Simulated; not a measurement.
**MgSe: energy along a strain**

MgSe, F-43m, a = 5.938 Å (as given, not relaxed at this level: 0.0 GPa). This isn't the usual stable structure of the compound. The program: PBEsol, PAW, 420 eV, Γ-centred 8×8×8 mesh on 2 atoms, Gaussian smearing 0.05 eV; no spin polarisation. Cell vectors (Å): 0.000 2.969 2.969; 2.969 0.000 2.969; 2.969 2.969 0.000. The cell is strained by x per cent times the pattern (0 0 0 0 0 1) in the order xx yy zz yz xz xy (engineering shears), with fractional coordinates held. y is the free energy over the start, V0 = 26.170 Å³/atom. Symmetry makes y even in x.

```
x (%) y (meV/atom)
-2.00             ?
-1.00          0.35
 0.00          0.00
 0.25          0.02
 0.50          0.09
 0.75          0.20
 1.25          0.55
 1.50          0.79
 1.75          1.07
```

Problem. Fit y = c2 x² + c4 x⁴ to the other rows, get the stiffness along the pattern, and predict the missing energy.

Solution. Least squares on the rows shown. y = 0.3540 x² − 0.001472 x⁴. The clamped-ion stiffness p·C·p = 2 × 3.540 eV × 160.2 / 26.170 Å³ = 43 GPa, which is C66 in these axes (C44 of the cubic crystal). At x = -2.00 the fit asked for gives 1.39 meV/atom. The run gave 1.40 meV/atom, so the fit is 0.01 meV/atom too low, a small miss on the scale of the series.

Timing: 9 of the runs behind this (PBEsol single point; inputs of 2 atoms) took 1.7 to 4.5 s of wall time each (median 4.2 s), on one thread (processor not recorded). The program was a development build.
